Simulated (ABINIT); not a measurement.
# Ag (Fm-3m) in ABINIT: notebook, part 2 of 2

ABINIT 10.8.3 (patched build). Earlier steps stand in the parts before.

## (3) Band structure, PBEsol

File run.abi:

```
ndtset 2

pp_dirpath "./"
pseudos "Ag.upf"

acell 2.8888847545 2.8888847545 2.8888847545 Angstrom
rprim
     0.0000000000     0.7071067812     0.7071067812
     0.7071067812     0.0000000000     0.7071067812
     0.7071067812     0.7071067812     0.0000000000
ntypat 1
znucl 47
natom 1
typat 1
xcart
     0.0000000000     0.0000000000     0.0000000000

ecut 41.0

ixc -116133

occopt 3
tsmear 0.05 eV

nstep 100

iomode 3
prtwf 0
prteig 0
prtebands 0
prtden1 1

kptopt1 1
ngkpt1 11 11 11
nshiftk1 1
shiftk1 0.0 0.0 0.0
nband1 14
tolvrs1 1.0e-10

iscf2 -2
getden2 1
nband2 18
nbdbuf2 2
tolwfr2 1.0e-12
kptopt2 -9
ndivsm2 8
prteig2 1
prtvol2 -3
kptbounds2
     0.0000000000     0.0000000000     0.0000000000
     0.5000000000     0.0000000000     0.5000000000
     0.5000000000     0.2500000000     0.7500000000
     0.3750000000     0.3750000000     0.7500000000
     0.0000000000     0.0000000000     0.0000000000
     0.5000000000     0.5000000000     0.5000000000
     0.6250000000     0.2500000000     0.6250000000
     0.5000000000     0.2500000000     0.7500000000
     0.5000000000     0.5000000000     0.5000000000
     0.3750000000     0.3750000000     0.7500000000
```

Potentials or basis: PseudoDojo NC SR PBEsol v0.4.1 standard.

Launch:

```sh
$ abinit run.abi > log 2>&1
```

run.abo:

```text
.Version 10.8.3 of ABINIT
 DATASET    1 : space group Fm -3 m (#225); Bravais cF (face-center cubic)
================================================================================
 Values of the parameters that define the memory need for DATASET  1.
     intxc =       0    ionmov =       0      iscf =       7    lmnmax =       6
     lnmax =       6     mgfft =      32  mpssoang =       3    mqgrid =    3001
     natom =       1  nloc_mem =       1    nspden =       1   nspinor =       1
    nsppol =       1      nsym =      48    n1xccc =    2501    ntypat =       1
    occopt =       3   xclevel =       2
       mpw =        1458          nfft =       32768          nkpt =          56
================================================================================
================================================================================

 DATASET    2 : space group Fm -3 m (#225); Bravais cF (face-center cubic)
================================================================================
[... 1797 lines left out ...]
   1.40822    1.61165
 kpt# 138, nband= 18, wtk=  1.00000, kpt=  0.3839  0.3839  0.7321 (reduced coord)
  -2.98273   -1.64359   -1.64258   -1.64072    0.17550    0.19264    0.24036    0.26256
   0.28267    0.55444    0.56932    0.66365    0.87287    1.00935    1.30177    1.39495
   1.42721    1.61461
 kpt# 139, nband= 18, wtk=  1.00000, kpt=  0.3750  0.3750  0.7500 (reduced coord)
  -2.98272   -1.64370   -1.64250   -1.64078    0.17358    0.18920    0.24471    0.26529
   0.28382    0.54953    0.58502    0.65482    0.86174    1.01053    1.27645    1.40318
   1.44537    1.62113

== END DATASET(S) ==============================================================
================================================================================

 -outvars: echo values of variables after computation  --------
            acell      5.4592009953E+00  5.4592009953E+00  5.4592009953E+00 Bohr
           etotal1    -1.5489827547E+02
            fcart1    -0.0000000000E+00 -0.0000000000E+00 -0.0000000000E+00
            rprim      0.0000000000E+00  7.0710678120E-01  7.0710678120E-01
                       7.0710678120E-01  0.0000000000E+00  7.0710678120E-01
                       7.0710678120E-01  7.0710678120E-01  0.0000000000E+00
           strten1     1.0530813221E-04  1.0530813221E-04  1.0530813221E-04
                       0.0000000000E+00  0.0000000000E+00  0.0000000000E+00
 Calculation completed.
```

Results:

- Free energy: -4214.9968 eV
- Pressure: -3.1 GPa
- Band gap on the k mesh: none (metal or under the smearing width)
- Valence electrons inside the program's atomic spheres: Ag 16.33 (radii [1.0584] Å)

Levels at the corners of the path, in eV from the Fermi level:
```tsv
point	band 7	band 8	band 9	band 10	band 11	band 12
Γ	-4.96	-4.96	-3.91	-3.91	15.94	19.47
X	-3.14	-2.90	-2.90	1.33	6.51	10.43
W	-5.25	-3.91	-2.90	5.71	5.71	6.75
K	-4.25	-3.69	-3.19	4.04	5.01	6.91
Γ	-4.96	-4.96	-3.91	-3.91	15.94	19.47
L	-4.98	-3.11	-3.11	-0.68	3.38	15.14
U	-4.25	-3.69	-3.19	4.04	5.01	6.91
W	-5.25	-3.91	-2.90	5.71	5.71	6.75
L	-4.98	-3.11	-3.11	-0.68	3.38	15.14
K	-4.25	-3.69	-3.19	4.04	5.01	6.91
```

## (4) Band structure, LDA, spin-orbit coupling, no magnetisation

File run.abi:

```
# Datasets: ground state, then fixed potential
ndtset 2

# Pseudopotentials
pp_dirpath "./"
pseudos "Ag.hgh"

# Structure
acell 3*1.0 Angstrom
rprim
     0.0000000000     2.0427500000     2.0427500000
     2.0427500000     0.0000000000     2.0427500000
     2.0427500000     2.0427500000     0.0000000000
ntypat 1
znucl 47
natom 1
typat 1
xred
     0.0000000000     0.0000000000     0.0000000000

# Plane-wave basis
ecut 435.382180 eV

# Exchange and correlation
ixc 7

# Bands and occupations
occopt 3
tsmear 0.05 eV

# Spin
nspinor 2
nspden 1
so_psp 1*1

# SCF cycle
nstep 100

# Output
iomode 3
prtwf 0
prteig 0
prtebands 0
prtden1 1

# Dataset 1
kptopt1 1
ngkpt1 11 11 11
nshiftk1 1
shiftk1 0.0 0.0 0.0
nband1 10
tolvrs1 1.0e-10

# Dataset 2: bands along G-X-W-K-G-L-U-W-L-K
iscf2 -2
getden2 1
nband2 18
nbdbuf2 2
tolwfr2 1.0e-12
kptopt2 -9
ndivsm2 6
prteig2 1
prtvol2 -3
kptbounds2
     0.0000000000     0.0000000000     0.0000000000
     0.5000000000     0.0000000000     0.5000000000
     0.5000000000     0.2500000000     0.7500000000
     0.3750000000     0.3750000000     0.7500000000
     0.0000000000     0.0000000000     0.0000000000
     0.5000000000     0.5000000000     0.5000000000
     0.6250000000     0.2500000000     0.6250000000
     0.5000000000     0.2500000000     0.7500000000
     0.5000000000     0.5000000000     0.5000000000
     0.3750000000     0.3750000000     0.7500000000
```

Potentials or basis: HGH LDA.

Launch:

```sh
$ abinit run.abi > log 2>&1
```

The run converged. Its results:

* Free energy: -12.3651 eV
* Pressure: -39.5 GPa
* Band gap on the k mesh: none (metal or under the smearing width)
* Valence electrons inside the program's atomic spheres: Ag 0.20 (radii [1.0584] Å)

Levels at the corners of the path, in eV from the Fermi level:
| point | band 1 | band 2 | band 3 |
| --- | --- | --- | --- |
| Γ | -6.63 | -6.63 | 17.72 |
| X | 3.55 | 3.55 | 6.50 |
| W | 6.71 | 6.71 | 7.05 |
| K | 5.27 | 5.27 | 6.13 |
| Γ | -6.63 | -6.63 | 17.72 |
| L | 0.65 | 0.65 | 3.07 |
| U | 5.27 | 5.27 | 6.13 |
| W | 6.71 | 6.71 | 7.05 |
| L | 0.65 | 0.65 | 3.07 |
| K | 5.27 | 5.27 | 6.13 |

Caveat: the pressure on the cell as given is tens of GPa; HGH potentials are hard and often keep d shells in the core, so these values are rough.

## (5) Equation of state, RPBE

File run.abi:

```
ndtset 7
getwfk -1
scalecart1 3*0.9795861087
scalecart2 3*0.9864848297
scalecart3 3*0.9932883884
scalecart4 3*1.0000000000
scalecart5 3*1.0066227096
scalecart6 3*1.0131594038
scalecart7 3*1.0196128224

pp_dirpath "./"
pseudos "Ag.GGA_PBE-JTH.xml"

acell 3*1.0
rprim
     0.0000000000     3.8602380411     3.8602380411
     3.8602380411     0.0000000000     3.8602380411
     3.8602380411     3.8602380411     0.0000000000
ntypat 1
znucl 47
natom 1
typat 1
xred
     0.0000000000     0.0000000000     0.0000000000

ecut 17.0
pawecutdg 34.0

kptopt 1
ngkpt 11 11 11
nshiftk 1
shiftk 0.0 0.0 0.0

ixc 15

nband 10
occopt 3
tsmear 0.00183747

nstep 100
tolvrs 1.0e-9

iomode 3
prtwf 1
prtden 0
prteig 0
prtebands 0
enunit 2
```

Potentials or basis: JTH PAW PBE v2.0.

Launch:

```sh
$ abinit run.abi > log 2>&1
```

It converged, with:

```
Equilibrium volume : 18.72 Å³/atom (rough: see the caveat)
Bulk modulus       : 69 GPa (rough)
```

Energy against volume, from the lowest point:
| volume (Å³/atom) | energy (meV/atom) |
| --- | --- |
| 16.025 | 117.62 |
| 16.366 | 83.75 |
| 16.707 | 56.58 |
| 17.048 | 35.29 |
| 17.389 | 19.20 |
| 17.730 | 7.63 |
| 18.071 | 0.00 |

Caveat: pressures at fixed basis lie under the slope of the energies; the minimum lies near or beyond the end of the volumes run; the PAW data sets were made with another functional, which shifts forces and pressure a little.

## (6) For comparison

An earlier run on the cell as given: functional PBE; potentials or basis JTH PAW PBE v2.0; cutoff 463 eV; k mesh 11 × 11 × 11; occupations fermi-dirac, width 0.05 eV; no spin polarisation.

- Pressure: 4.5 GPa
- Band gap on the k mesh: none (metal or under the smearing width)
- Valence electrons inside the program's atomic spheres: Ag 9.82 (radii [1.331] Å)

## (7) Summary

```csv
task,level,potentials or basis,spin,cutoff (eV),fine-grid cutoff,gap on the mesh (eV),pressure (GPa)
band structure,LDA,JTH PAW LDA v2.0,"SOC, no magnetisation",463,925.187 eV,none,-7.7
band structure,PBEsol,PseudoDojo NC SR PBEsol v0.4.1 standard,off,1116,-,none,-3.1
equation of state,RPBE,JTH PAW PBE v2.0,off,463,925.187 eV,-,-
single point,PBE,JTH PAW PBE v2.0,off,463,925.187 eV,none,4.5
```

Alike in all rows: cell as given; k mesh 11 × 11 × 11; smearing fermi-dirac 0.05 eV.

Caveats: pressures at fixed basis lie under the slope of the energies (some runs); the minimum lies near or beyond the end of the volumes run (some runs); the PAW data sets were made with another functional, which shifts forces and pressure a little (some runs).

Total energies depend on the potentials used, so only differences within one code and one set of settings carry meaning.
